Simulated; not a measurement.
EuAl2Ge2:

```xyz
5
Lattice="4.2140 0.0000 0.0000 -2.1070 3.6494 0.0000 0.0000 0.0000 7.3200" Properties=species:S:1:pos:R:3 pbc="T T T"
Eu    0.0000    0.0000    0.0000
Ge    2.1070    1.2165    5.3553
Ge    0.0000    2.4330    1.9647
Al    2.1070    1.2165    2.6476
Al    0.0000    2.4330    4.6724
```

* Program: an electronic-structure code
* Task: relaxation of cell and atoms
* Functional: PBEsol
* Potentials or basis: built-in PAW
* Cutoff: 420 eV (not typed: the program's choice for these potentials)
* k mesh: 7 × 7 × 4
* Occupations: fermi-dirac, width 0.05 eV
* Spin: collinear spin, ferromagnetic start
* Starting moments: [7.0, 0.0, 0.0, 0.0, 0.0] μB

At the start: volume 22.51 Å³/atom.

**Question.** Where does the relaxation end?

**Answer.** It ends after 5 steps and the volume is 21.38 Å³/atom (-5.0 %); space group P-3m1 (No. 164, to 0.05 Å); moment 6.83 μB per cell.

Step by step:
```tsv
step	energy change (eV)	largest force (eV/Å)	volume (Å³)
1	0.0000	0.3068	112.57
2	-0.1098	0.0211	105.73
3	-0.1128	0.0147	107.00
4	-0.1130	0.0030	106.89
5	-0.1115	0.0030	106.89
```

Final structure:
```
Eu Ge Al
1.0
     4.21168    0.00000    0.00000
    -2.10584    3.64742    0.00000
     0.00000    0.00000    6.95807
Eu Ge Al
1 2 2
Cartesian
  0.0000 0.0000 0.0000
  2.1058 1.2158 5.1514
  0.0000 2.4316 1.8067
  2.1058 1.2158 2.5468
  0.0000 2.4316 4.4113
```

Caveat: the plane-wave basis is chosen anew once the cell has moved, so the energies of steps on either side of that aren't comparable; without U or exact exchange the f levels are misplaced, which can close gaps and shift moments and volumes; the PAW data sets come from PBE, with cores solved anew for the run's functional, which leaves a small shift of forces and pressure.

Run time: the PBEsol cell relaxation behind this (5 atoms in its input) took 26 s (wall time) on 2 threads of Intel Xeon Platinum 8488C (Sapphire Rapids), with a peak memory of 0.59 GiB. Command: `dft run input.yaml --threads 2 --pin off --max-ram 5632MiB --backend cpu --events-out ev --progress --plain --runs-dir out`. The host was shared, and the program was a development build.
